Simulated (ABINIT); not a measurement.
The system is TaSe2.

```
Ta Se
1.0
     3.43000    0.00000    0.00000
    -1.71500    2.97047    0.00000
     0.00000    0.00000   12.71000
Ta Se
2 4
Direct
  0.00000 0.00000 0.75000
  0.00000 0.00000 0.25000
  0.66667 0.33333 0.88200
  0.33333 0.66667 0.38200
  0.66667 0.33333 0.61800
  0.33333 0.66667 0.11800
```

| Quantity | Value |
| --- | --- |
| Program | ABINIT 10.8.3 (patched build) |
| Task | single point |
| Functional | PBE |
| Potentials or basis | JTH PAW PBE v2.0 |
| Cutoff | 517 eV |
| k mesh | 9 × 9 × 2 |
| Occupations | fermi-dirac, width 0.05 eV |
| Spin | no spin polarisation |

On this cell: pressure 3.1 GPa; largest force 0.062 eV/Å; band gap on the k mesh none (metal or under the smearing width).

The same run follows on a disturbed copy (atoms moved at random, drawn with an rms of 0.05 Å):

```
Ta Se
1.0
     3.43000    0.00000    0.00000
    -1.71500    2.97047    0.00000
     0.00000    0.00000   12.71000
Ta Se
2 4
Direct
  0.00259 0.99409 0.74905
  0.98634 0.00051 0.24681
  0.67172 0.32500 0.88594
  0.33489 0.66974 0.38481
  0.67024 0.34213 0.62109
  0.33356 0.66451 0.12107
```

What changes?

The energy (extrapolated to zero smearing) moves by +18.7 meV/atom; pressure 3.2 GPa; largest force 1.682 eV/Å; band gap on the k mesh none (metal or under the smearing width).

Forces in eV/Å, atoms in the order of the input:
```
Ta  -0.065  0.277  1.083
Ta   0.674 -0.014  1.541
Se  -0.060  0.015 -0.534
Se  -0.278 -0.033 -0.615
Se   0.119 -0.293 -0.554
Se  -0.390  0.048 -0.921
```

Stress tensor (GPa, compression positive):
```
 3.22  0.44 -0.18
 0.44  3.66  0.42
-0.18  0.42  2.71
```

Caveats: this functional lacks dispersion, which binds the layers, so the pressure and a relaxed spacing across them are unreliable (some runs).

Of two timed runs behind this (PBE single point; inputs of 6 atoms), the shorter took 1.7 min of wall time and the longer 6.8 min, on one thread of Arm Neoverse V2. Launch command: `abinit run.abi > log 2>&1`. The hosts were shared with other jobs, which can slow a run.
